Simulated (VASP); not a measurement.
# BaO (P6_3/mmc) in VASP: equation of state

How stiff is BaO in PBE, and what volume does it want? The cell is scaled to several volumes.

Program: VASP 6.6.1. These are calculated values, not measurements. Logs are shortened: lines on timing, memory, paths and dates and some standing lists are left out, and cuts for length are marked.

## 1. The crystal as given

Symmetry: P6_3/mmc, No. 194, hexagonal system. Conventional cell: a = 3.819 Å, b = 3.819 Å, c = 6.654 Å, α = 90.00°, β = 90.00°, γ = 120.00°. Ba (site symmetry -6m2) is surrounded by 6 O at 2.76 Å. O (site symmetry -3m) has 6 Ba at 2.76 Å as nearest neighbours.

The cell comes from a database or a generator and needn't be the stable form of this composition.

## 2. Equation of state, PBE, 19.75 Å³/atom (volume scaled by 0.94)

Input file INCAR:

```
  PREC = Accurate
  ENCUT = 520
  EDIFF = 1E-7
  ISMEAR = -1
  SIGMA = 0.05
  LREAL = F
  LASPH = T
  NELM = 60
  ALGO = Normal
  ISIF = 2
  LWAVE = F
  LCHARG = F
  GGA = PE
  NBANDS = 24
```

Input file KPOINTS:

```
Automatic mesh
0
Gamma
  8 8 4
```

Input file POSCAR:

```
BaO
1.0
    3.7406802931      0.0000000000      0.0000000000
   -1.8703401465      3.2395241612      0.0000000000
    0.0000000000      0.0000000000      6.5183610912
Ba O
2 2
Direct
    0.6666666667      0.3333333333      0.7500000000
    0.3333333333      0.6666666667      0.2500000000
    0.0000000000      0.0000000000      0.0000000000
    0.0000000000      0.0000000000      0.5000000000
```

Potentials or basis: VASP PAW PBE potentials, release 64 (Ba_sv, O).

Launch:

```console
> cat potpaw_PBE.64/Ba_sv/POTCAR potpaw_PBE.64/O/POTCAR > POTCAR
> mpirun -np 1 vasp_std > vasp.out
```

OUTCAR:

```text
PREC = Accurate
   ENCUT = 520
   EDIFF = 1E-7
   ISMEAR = -1
   LREAL = F
   LASPH = T
   NELM = 60
   ISIF = 2
   GGA = PE

 ion  position               nearest neighbor table
   1  0.667  0.333  0.750-   3 2.71   4 2.71   3 2.71   4 2.71   3 2.71   4 2.71   2 3.91   2 3.91
                             2 3.91   2 3.91   2 3.91   2 3.91
   2  0.333  0.667  0.250-   3 2.71   4 2.71   3 2.71   4 2.71   3 2.71   4 2.71   1 3.91   1 3.91
                             1 3.91   1 3.91   1 3.91   1 3.91
   3  0.000  0.000  0.000-   1 2.71   2 2.71   2 2.71   1 2.71   1 2.71   2 2.71
   4  0.000  0.000  0.500-   1 2.71   2 2.71   2 2.71   1 2.71   1 2.71   2 2.71

  LATTYP: Found a hexagonal cell.
 ALAT       =     3.7406802931
 C/A-ratio  =     1.7425603314

  Lattice vectors:

 A1 = (   3.7406802931,   0.0000000000,   0.0000000000)
 A2 = (  -1.8703401465,   3.2395241612,   0.0000000000)
 A3 = (   0.0000000000,   0.0000000000,   6.5183610912)

Analysis of symmetry for initial positions (statically):
=====================================================================
 Subroutine PRICEL returns:
 Original cell was already a primitive cell.

 Routine SETGRP: Setting up the symmetry group for a
 hexagonal supercell.

 Subroutine GETGRP returns: Found 24 space group operations
 (whereof 12 operations were pure point group operations)
 out of a pool of 24 trial point group operations.

The static configuration has the point symmetry D_3d.
 The point group associated with its full space group is D_6h.

Analysis of symmetry for dynamics (positions and initial velocities):
=====================================================================
 Subroutine PRICEL returns:
 Original cell was already a primitive cell.

 Routine SETGRP: Setting up the symmetry group for a
 hexagonal supercell.

 Subroutine GETGRP returns: Found 24 space group operations
 (whereof 12 operations were pure point group operations)
 out of a pool of 24 trial point group operations.

The dynamic configuration has the point symmetry D_3d.
 The point group associated with its full space group is D_6h.

 Subroutine INISYM returns: Found 24 space group operations
 (whereof 12 operations are pure point group operations),
 and found     1 'primitive' translations

----------------------------------------------------------------------------------------

[... 100 lines left out ...]
   NELM   =     60;   NELMIN=  2; NELMDL= -5     # of ELM steps
   EDIFF  = 0.1E-06   stopping-criterion for ELM
   LREAL  =      F    real-space projection
   EDIFFG = 0.1E-05   stopping-criterion for IOM
   NSW    =      0    number of steps for IOM
   IBRION =     -1    ionic relax: 0-MD 1-quasi-New 2-CG
   NFREE  =      0    steps in history (QN), initial steepest desc. (CG)
   ISIF   =      2    stress and relaxation
   ISYM   =      2    0-nonsym 1-usesym 2-fastsym
   POTIM  = 0.5000    time-step for ionic-motion
   TEBEG  =    0.0;   TEEND  =   0.0 temperature during run
   PSTRESS=    0.0 pullay stress
   NELECT =      32.0000    total number of electrons
   NUPDOWN=      -1.0000    fix difference up-down
   EMIN   =  10.00;   EMAX   =-10.00  energy-range for DOS
   EFERMI =   0.00;   METHOD = LEGACY
   ISMEAR =    -1;   SIGMA  =   0.05  broadening in eV -4-tet -1-fermi 0-gaus
   EFERMI_NEDOS =   21; number of points for ismear=-14 and -15
   IALGO  =     38    algorithm
   IMIX   =      4    mixing-type and parameters
     AMIX     =   0.40;   BMIX     =  1.00
     AMIX_MAG =   1.60;   BMIX_MAG =  1.00
  volume/ion in A,a.u.               =      19.75       133.26
  Fermi-wavevector in a.u.,A,eV,Ry     =   1.211346  2.289111 19.964621  1.467358
  Thomas-Fermi vector in A             =   2.346864
   LORBIT       =      0    0 simple, 1 ext, 2 COOP (PROOUT), +10 PAW based schemes
   GGA     = PE    functional components
   LHFCALC =     F    Hartree Fock is set to
   AEXX    =    0.0000 exact exchange contribution
   IVDW    =     0    specifies the selected vdW correction
   LEPSILON=     F    determine dielectric tensor
   LRPA    =     F    only Hartree local field effects (RPA)
 non-spin polarized calculation
  energy-cutoff  :      520.00
  volume of cell :       78.99
 maximum number of plane-waves:      2142
 NGX is ok and might be reduce to    28
   NGX = 13   NGY = 13   NGZ = 25

 number of electron      32.0000000 magnetization

 Free energy of the ion-electron system (eV)
  ---------------------------------------------------
  ext. energy  EPLUGINS =         0.00000000
  ---------------------------------------------------
  free energy    TOTEN  =       -23.38404425 eV

  energy without entropy =      -23.38404425  energy(sigma->0) =      -23.38404425

 E-fermi :   3.3864     XC(G=0):  -9.9760

 val. band max:        2.3545647968   @ k =   0.0000   0.0000   0.0000
 cond. band min:       4.7422948058   @ k =   0.5000   0.0000   0.0000
 fundamental gap:      2.3877300090
 Fermi energy:         3.3863770920

 k-point     1 :       0.0000    0.0000    0.0000
  band No.  band energies     occupation
      1     -23.6061      2.00000
      2     -23.3200      2.00000
      3     -13.7381      2.00000
      4     -12.8389      2.00000
      5      -8.0238      2.00000
      6      -7.9806      2.00000
[... 799 lines left out ...]
     23      10.7849      0.00000
     24      10.7849      0.00000

------------------------ aborting loop because EDIFF is reached ----------------------------------------

  FORCE on cell =-STRESS in cart. coord.  units (eV):
  Direction    XX          YY          ZZ          XY          YZ          ZX
  --------------------------------------------------------------------------------------
  -------------------------------------------------------------------------------------
  Total        3.1566644      3.1566644      3.3338870      0.0000000     -0.0000000      0.0000000
  in kB       64.0278272     64.0278272     67.6225008      0.0000000     -0.0000000      0.0000000
  external PRESSURE =      65.2260517 kB  Pullay stress =       0.0000000 kB

 VOLUME and BASIS-vectors are now :
 -----------------------------------------------------------------------------
  energy-cutoff  :      520.00
  volume of cell :       78.99
      direct lattice vectors                 reciprocal lattice vectors
     3.740680293  0.000000000  0.000000000     0.267331053  0.154343655  0.000000000
    -1.870340147  3.239524161  0.000000000     0.000000000  0.308687310  0.000000000
     0.000000000  0.000000000  6.518361091     0.000000000  0.000000000  0.153412796

 POSITION                                       TOTAL-FORCE (eV/Angst)
 -----------------------------------------------------------------------------------
      1.87034      1.07984      4.88877         0.000000      0.000000      0.000000
     -0.00000      2.15968      1.62959        -0.000000     -0.000000      0.000000
      0.00000      0.00000      0.00000        -0.000000      0.000000      0.000000
      0.00000      0.00000      3.25918         0.000000      0.000000      0.000000
 -----------------------------------------------------------------------------------
    total drift:                               -0.000000      0.000000     -0.000000

  FREE ENERGIE OF THE ION-ELECTRON SYSTEM (eV)
  ---------------------------------------------------
  free  energy   TOTEN  =       -23.3840442503 eV

  energy  without entropy=      -23.3840442502  energy(sigma->0) =      -23.38404425
```

It took 2 min on 1 thread of AMD EPYC 7R43 (Zen 3), shared host; peak memory 0.17 GiB.

Results:

* Free energy: -23.3840 eV
* Pressure: 6.5 GPa
* Band gap on the k mesh: 2.39 eV, indirect (least direct gap 2.42 eV)

Caveat: spin-orbit coupling is left out, which moves the levels of the heavy elements.

## 3. Equation of state, PBE, 20.17 Å³/atom (volume scaled by 0.96)

Input file INCAR:

```
PREC = Accurate
ENCUT = 520
EDIFF = 1E-7
ISMEAR = -1
SIGMA = 0.05
LREAL = False
LASPH = True
NELM = 100
ALGO = Normal
ISIF = 2
LWAVE = False
LCHARG = False
GGA = PE
NBANDS = 24
```

Input file KPOINTS:

```
regular mesh
0
Gamma
  8 8 4
```

Input file POSCAR:

```
BaO
1.0
    3.7670239800      0.0000000000      0.0000000000
   -1.8835119900      3.2623384633      0.0000000000
    0.0000000000      0.0000000000      6.5642665550
Ba O
2 2
Direct
    0.6666666667      0.3333333333      0.7500000000
    0.3333333333      0.6666666667      0.2500000000
    0.0000000000      0.0000000000      0.0000000000
    0.0000000000      0.0000000000      0.5000000000
```

Potentials or basis: VASP PAW PBE potentials, release 64 (Ba_sv, O).

Launch:

```console
> cat potpaw_PBE.64/Ba_sv/POTCAR potpaw_PBE.64/O/POTCAR > POTCAR
> mpirun -np 1 vasp_std > vasp.out
```

Run time: 85 s. Hardware: 1 thread of AMD EPYC 7R43 (Zen 3), shared host; peak memory 0.17 GiB.

The run converged. Its results:

| Item | Value |
| --- | --- |
| Free energy | -23.4431 eV |
| Pressure | 4.6 GPa |
| Band gap on the k mesh | 2.39 eV, indirect (least direct gap 2.43 eV) |

Caveat: spin-orbit coupling is left out, which moves the levels of the heavy elements.

## 4. Equation of state, PBE, 20.59 Å³/atom (volume scaled by 0.98)

Input file INCAR:

```
SYSTEM = BaO
ALGO     = Normal         ! electronic algorithm
EDIFF    = 1E-7           ! SCF threshold, eV
ENCUT    = 520            ! plane-wave cutoff, eV
GGA      = PE             ! functional
ISIF     = 2              ! what is computed and relaxed
ISMEAR   = -1             ! smearing method
LASPH    = .True.         ! aspherical terms in the spheres
LCHARG   = .False.        ! write CHGCAR
LREAL    = .False.        ! projectors in reciprocal space
LWAVE    = .False.        ! write WAVECAR
NBANDS   = 24             ! bands
NELM     = 100            ! most SCF steps
PREC     = Accurate       ! precision mode
SIGMA    = 0.05           ! smearing width, eV
```

Input file KPOINTS:

```
k-points
0
Gamma
  8 8 4
  0 0 0
```

Input file POSCAR:

```
BaO
1.0
    3.7930042767      0.0000000000      0.0000000000
   -1.8965021383      3.2848380603      0.0000000000
    0.0000000000      0.0000000000      6.6095387894
Ba O
2 2
Direct
    0.6666666667      0.3333333333      0.7500000000
    0.3333333333      0.6666666667      0.2500000000
    0.0000000000      0.0000000000      0.0000000000
    0.0000000000      0.0000000000      0.5000000000
```

Launch:

```console
> cat potpaw_PBE.64/Ba_sv/POTCAR potpaw_PBE.64/O/POTCAR > POTCAR
> mpirun -np 1 vasp_std > vasp.out
```

Run time: 1.7 min. Hardware: 1 thread of AMD EPYC 7R43 (Zen 3), shared host; peak memory 0.17 GiB.

The run converged. Its results:

| Item | Value |
| --- | --- |
| Free energy | -23.4833 eV |
| Pressure | 2.9 GPa |
| Band gap on the k mesh | 2.38 eV, indirect (least direct gap 2.45 eV) |

Caveat: spin-orbit coupling is left out, which moves the levels of the heavy elements.

## 5. Equation of state, PBE, 21.43 Å³/atom (volume scaled by 1.02)

Input file INCAR:

```
SYSTEM = BaO
PREC = Accurate
ENCUT = 520
EDIFF = 1E-7
ISMEAR = -1
SIGMA = 0.05
LREAL = .False.
LASPH = .True.
NELM = 100
ALGO = Normal
ISIF = 2
LWAVE = .False.
LCHARG = .False.
GGA = PE
NBANDS = 24
```

Input file KPOINTS:

```
regular mesh
0
Gamma
  8 8 4
  0 0 0
```

Input file POSCAR:

```
BaO
1.0
    3.8439231617      0.0000000000      0.0000000000
   -1.9219615809      3.3289351082      0.0000000000
    0.0000000000      0.0000000000      6.6982680186
Ba O
2 2
Direct
    0.6666666667      0.3333333333      0.7500000000
    0.3333333333      0.6666666667      0.2500000000
    0.0000000000      0.0000000000      0.0000000000
    0.0000000000      0.0000000000      0.5000000000
```

Launch:

```console
> cat potpaw_PBE.64/Ba_sv/POTCAR potpaw_PBE.64/O/POTCAR > POTCAR
> mpirun -np 1 vasp_std > vasp.out
```

Run time: 1.9 min. Hardware: 1 thread of AMD EPYC 7R43 (Zen 3), shared host; peak memory 0.19 GiB.

It converged, with:

| Quantity | Value |
| --- | --- |
| Free energy | -23.5140 eV |
| Pressure | 0.0 GPa |
| Band gap on the k mesh | 2.37 eV, indirect (least direct gap 2.46 eV) |

Caveat: spin-orbit coupling is left out, which moves the levels of the heavy elements.

## 6. Equation of state, PBE, 21.85 Å³/atom (volume scaled by 1.04)

Input file INCAR:

```
PREC = Accurate
ENCUT = 520
EDIFF = 1E-7
ISMEAR = -1
SIGMA = 0.05
LREAL = False
LASPH = True
NELM = 80
ALGO = Normal
ISIF = 2
LWAVE = False
LCHARG = False
GGA = PE
NBANDS = 24
```

Input file KPOINTS:

```
regular mesh
0
Gamma
  8 8 4
```

Input file POSCAR:

```
BaO
1.0
    3.8688844012      0.0000000000      0.0000000000
   -1.9344422006      3.3505521757      0.0000000000
    0.0000000000      0.0000000000      6.7417644842
Ba O
2 2
Direct
    0.6666666667      0.3333333333      0.7500000000
    0.3333333333      0.6666666667      0.2500000000
    0.0000000000      0.0000000000      0.0000000000
    0.0000000000      0.0000000000      0.5000000000
```

Potentials or basis: VASP PAW PBE potentials, release 64 (Ba_sv, O).

Launch:

```console
> cat potpaw_PBE.64/Ba_sv/POTCAR potpaw_PBE.64/O/POTCAR > POTCAR
> mpirun -np 1 vasp_std > vasp.out
```

Wall time 96 s (1 thread of AMD EPYC 7R43 (Zen 3), shared host); peak memory 0.19 GiB.

It converged, with:

* Free energy: -23.5080 eV
* Pressure: -1.3 GPa
* Band gap on the k mesh: 2.37 eV, indirect (least direct gap 2.47 eV)

Caveat: spin-orbit coupling is left out, which moves the levels of the heavy elements.

## 7. Equation of state, PBE, 22.27 Å³/atom (volume scaled by 1.06)

Input file INCAR:

```
SYSTEM = BaO
  ALGO = Normal
  EDIFF = 1E-7
  ENCUT = 520
  GGA = PE
  ISIF = 2
  ISMEAR = -1
  LASPH = .True.
  LCHARG = .False.
  LREAL = .False.
  LWAVE = .False.
  NBANDS = 24
  NELM = 60
  PREC = Accurate
  SIGMA = 0.05
```

Input file KPOINTS:

```
k-points
0
Gamma
  8 8 4
  0 0 0
```

Input file POSCAR:

```
BaO
1.0
    3.8935276414      0.0000000000      0.0000000000
   -1.9467638207      3.3718938478      0.0000000000
    0.0000000000      0.0000000000      6.7847068171
Ba O
2 2
Direct
    0.6666666667      0.3333333333      0.7500000000
    0.3333333333      0.6666666667      0.2500000000
    0.0000000000      0.0000000000      0.0000000000
    0.0000000000      0.0000000000      0.5000000000
```

Launch:

```console
> cat potpaw_PBE.64/Ba_sv/POTCAR potpaw_PBE.64/O/POTCAR > POTCAR
> mpirun -np 1 vasp_std > vasp.out
```

Wall time 1.7 min (1 thread of AMD EPYC 7R43 (Zen 3), shared host); peak memory 0.19 GiB.

Results (log left out):

```
Free energy            : -23.4897 eV
Pressure               : -2.4 GPa
Band gap on the k mesh : 2.36 eV, indirect (least direct gap 2.47 eV)
```

Caveat: spin-orbit coupling is left out, which moves the levels of the heavy elements.

## 8. Equation of state, PBE

Potentials or basis: VASP PAW PBE potentials, release 64 (Ba_sv, O).

This step only gathers the single runs of the series.

What came out:

* Equilibrium volume: 21.45 Å³/atom
* Bulk modulus at fixed shape and positions: 67 GPa
* Pressure derivative of the bulk modulus: 4.5

Energy against volume, from the lowest point:
| volume (Å³/atom) | energy (meV/atom) |
| --- | --- |
| 19.747 | 32.50 |
| 20.168 | 17.72 |
| 20.588 | 7.70 |
| 21.008 | 1.93 |
| 21.428 | 0.00 |
| 21.848 | 1.50 |
| 22.268 | 6.09 |

Caveat: the cell was scaled at fixed shape and fractional positions, which overstates the stiffness of a crystal with free parameters, most of all of layers and chains. The run has no spin-orbit coupling, so splittings on Ba are missing.
